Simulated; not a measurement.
**CsCuBr$_{3}$: levels and charges under dearer methods**

A database entry relaxed whole under r2SCAN at zero pressure (C222_1, No. 20):

```
CELL_PARAMETERS angstrom
3.84638 -6.41847 0.00000
3.84638 6.41847 0.00000
0.00000 0.00000 12.69636
ATOMIC_POSITIONS crystal
Cs 0.67804 0.32196 0.75000
Cs 0.32196 0.67804 0.25000
Cs 0.97928 0.97928 0.50000
Cs 0.02072 0.02072 0.00000
Cu 0.33337 0.64072 0.62156
Cu 0.66663 0.35928 0.12156
Cu 0.35928 0.66663 0.87844
Cu 0.64072 0.33337 0.37844
Br 0.18438 0.33143 0.72065
Br 0.81562 0.66857 0.22065
Br 0.66857 0.81562 0.77935
Br 0.33143 0.18438 0.27935
Br 0.19667 0.80333 0.75000
Br 0.80333 0.19667 0.25000
Br 0.48687 0.48687 0.50000
Br 0.51313 0.51313 0.00000
Br 0.93318 0.46426 0.48701
Br 0.06682 0.53574 0.98701
Br 0.53574 0.06682 0.01299
Br 0.46426 0.93318 0.51299
```

Its volume is 31.34 Å³ an atom, +1.2 % against the entry's 30.98, a cell as deposited in COD (1973).

Single points on this cell with plane-wave PAW DFT (r2SCAN 500 eV, hybrids 420 eV; fermi-dirac occupations of width 0.100 eV; no moments): r2SCAN on a 5×5×3 Γ-centred mesh; r2SCAN with spin-orbit coupling on a 4×4×2 Γ-centred mesh; HSE06 on a 4×4×2 Γ-centred mesh; PBE0 on a 4×4×2 Γ-centred mesh.

What does each level give for gap and charges?

The runs give:

```csv
level,"gap (eV), or kind",pressure (GPa),Bader charge of Cs (e),Bader charge of Cu (e),Bader charge of Br (e)
r2SCAN,0.34,0.0,+0.86,+0.77,-0.54
r2SCAN with spin-orbit coupling,0.29,0.0,+0.86,+0.76,-0.54
HSE06,its mesh misses the band edges,0.4,+0.86,+0.73,-0.53
PBE0,its mesh misses the band edges,0.3,+0.86,+0.72,-0.53
```

Under r2SCAN the gap is 0.34 eV, over mesh and band path. Spin-orbit coupling moves the r2SCAN gap by -0.05 eV.

Caveats: the relaxation kept the start's symmetry; hybrid pressures are good to a few tenths of a GPa; pressure is positive in compression.

Timing: 5 timed runs behind this (inputs of 20 atoms) needed 85 s to 20 min of wall time each (median 5.2 min), on 6 threads of AMD EPYC 9R45 (Zen 5). Launch command: `dft run input.yaml --threads 6 --pin off --max-ram 14336MiB --backend cpu --events-out ev --progress --plain --runs-dir out`. The hosts were shared, so the times are rough. The program was a development build.
